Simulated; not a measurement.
**SrZrO₃ as a strained film**

Computed with DFT r2SCAN, scalar-relativistic, plane waves, PAW. Run with 500 eV cutoff, 6×6×6 k-mesh, Gaussian smearing of 0.02 eV, no spin polarisation.

Starting point, cell and atoms relaxed:

```yaml
crystal:
  lattice:
    - [4.14736, 0.00000, 0.00000]
    - [0.00000, 4.14736, 0.00000]
    - [0.00000, 0.00000, 4.14736]
  atoms:
    - { symbol: Sr, position: [0.50000, 0.50000, 0.50000] }
    - { symbol: Zr, position: [0.00000, 0.00000, 0.00000] }
    - { symbol: O, position: [0.00000, 0.50000, 0.00000] }
    - { symbol: O, position: [0.00000, 0.00000, 0.50000] }
    - { symbol: O, position: [0.50000, 0.00000, 0.00000] }
```

The a-b plane is strained alike in both directions, as on a substrate, while c and the atoms relax within the symmetry that the strain leaves. Stress is positive in compression; energies are free energies at the smearing used, per atom.

```
strain (%) c (Å)  σ in plane (GPa)  ΔE (meV/atom)
      -4.5  4.2458             22.23          80.73
      -3.0  4.2101             13.61          34.07
      -1.5  4.1774              6.26           8.11
      +0.0  4.1474              0.00           0.00
      +1.5  4.1201             -5.31           7.34
      +3.0  4.0953             -9.82          27.98
      +4.5  4.0728            -13.62          60.13
```

Question: Get the biaxial modulus twice, from the stresses and from the energies of the innermost pair.

Answer: From stress: M = −Δσ/Δε = (6.26 − (-5.31)) / 0.030 = 386 GPa. Two in-plane directions each store σε/2, so the energy density is Mε²: M = (mean ΔE)/(V ε²) = 7.72 meV / (14.267 Å³ × 0.015²) × 0.16022 GPa Å³/meV = 385 GPa. The two agree.

Question: How well does Mε², with M from the stresses, predict the outermost points?

Answer: 69.6 meV predicted against 80.7 computed at -4.5 %; 69.6 meV predicted against 60.1 computed at +4.5 %. Compression costs more than stretching, the usual sign of bonds that stiffen as they shorten.

Question: How does c respond, and up to what thickness can a film with 1 % or 2 % misfit stay coherent on a thick substrate?

Answer: c answers with ε_c = −0.46 ε. In an isotropic solid that ratio is 2ν/(1 − ν), so ν = r/(2 + r) = 0.19. A film of thickness h stores Mε²h per area, 38.6 mJ/m² per nm at 1 %. The Matthews–Blakeslee balance for pure edge misfit dislocations, h = b/(8πf(1 + ν)) × (ln(h/b) + 1), with b taken as the in-plane vector a = 4.15 Å, solved by iteration, gives 4.8 nm at f = 1 % and 1.7 nm at 2 %. This is an isotropic estimate in which the moduli cancel; the real Burgers vector, glide system, anisotropy and slow kinetics can shift it by a factor of a few, mostly upward.

Symmetry holds off the tilts and polar distortions that many cubic perovskites undergo.

Timing: 14 of the runs behind this (inputs of 5 atoms) needed 3.3 to 28 s of wall time each (median 19 s), on one thread of Intel Xeon 6975P-C (Granite Rapids). Among them: r2SCAN single point, 3.3 s; r2SCAN cell relaxation (6 runs), 20 to 28 s each. Launch command: `dft run input.yaml --threads 1 --pin off --max-ram 2560MiB --backend cpu --events-out ev --progress --plain --runs-dir out`. The times give a sense of scale, and aren't a controlled comparison. The hosts were shared, and the program was a development build.
